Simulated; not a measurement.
# SiB6 under changes of volume

One of the cells (10.064 Å³/atom); the others are scaled copies at fixed shape and fractional positions:

```
Si B
1.0
     4.13000    0.00000    0.00000
     0.00000    4.13000    0.00000
     0.00000    0.00000    4.13000
Si B
1 6
Direct
  0.00000 0.00000 0.00000
  0.50000 0.50000 0.79000
  0.50000 0.50000 0.21000
  0.50000 0.79000 0.50000
  0.79000 0.50000 0.50000
  0.50000 0.21000 0.50000
  0.21000 0.50000 0.50000
```

- Program: an electronic-structure code
- Functional: PBE
- Potentials or basis: PseudoDojo standard (PBEsol files)
- Cutoff: 1034 eV
- Density cutoff: 4136 eV
- k mesh: 7 × 7 × 7
- Occupations: methfessel-paxton, width 0.1 eV
- Spin: no spin polarisation

| volume (Å³/atom) | energy over the lowest point (meV/atom) | pressure (GPa) | gap on the mesh (eV) | largest force (eV/Å) |
| --- | --- | --- | --- | --- |
| 9.460 | 36.75 | 14.9 | 0.65 | 3.333 |
| 9.661 | 20.64 | 10.8 | 0.60 | 3.094 |
| 9.862 | ? | ? | ? | ? |
| 10.064 | 2.66 | 3.7 | 0.51 | 2.655 |
| 10.265 | 0.00 | 0.6 | 0.47 | 2.454 |
| 10.466 | 1.08 | -2.3 | 0.43 | 2.263 |
| 10.667 | 5.59 | -4.9 | 0.39 | 2.082 |

Problem. What does the run at 9.862 Å³/atom give?

Solution. Energy over the lowest point 9.42 meV/atom; pressure 7.1 GPa; gap on the mesh 0.55 eV; largest force 2.868 eV/Å.

Worked out: A Birch-Murnaghan fit of order 3 (a polynomial in V^(-2/3)) to the other rows has its minimum at 10.30 Å³/atom with B0 = V·E''(V) = 150 GPa and B' = 3.5 at fixed shape and positions, which overstates the stiffness. It gives 9.43 meV/atom at 9.862 Å³/atom, against the run's 9.42, and -dE/dV = 7.1 GPa, against 7.1. A straight line through the other rows of the gap, of slope -2.16 eV per unit of ln V, gives 0.56 eV, against the run's 0.55.

Energies are extrapolated to zero smearing.

Caveats: odd divisions of the mesh miss points on the zone boundary, where band edges often lie, so the gap on the mesh can be too wide; the potentials were made for another functional, which shifts forces and pressure.

A mesh can miss the band edges.

Run times: 7 timed runs behind this (PBE single point; inputs of 7 atoms) took 3.2 to 4.8 s of wall time each (median 4.5 s), on 4 threads of Arm Neoverse N1. Launch command: `dft run input.yaml --threads 4 --pin off --max-ram 10240MiB --backend cpu --events-out ev --progress --plain --runs-dir out`. The hosts were shared with other jobs. The program was a development build.
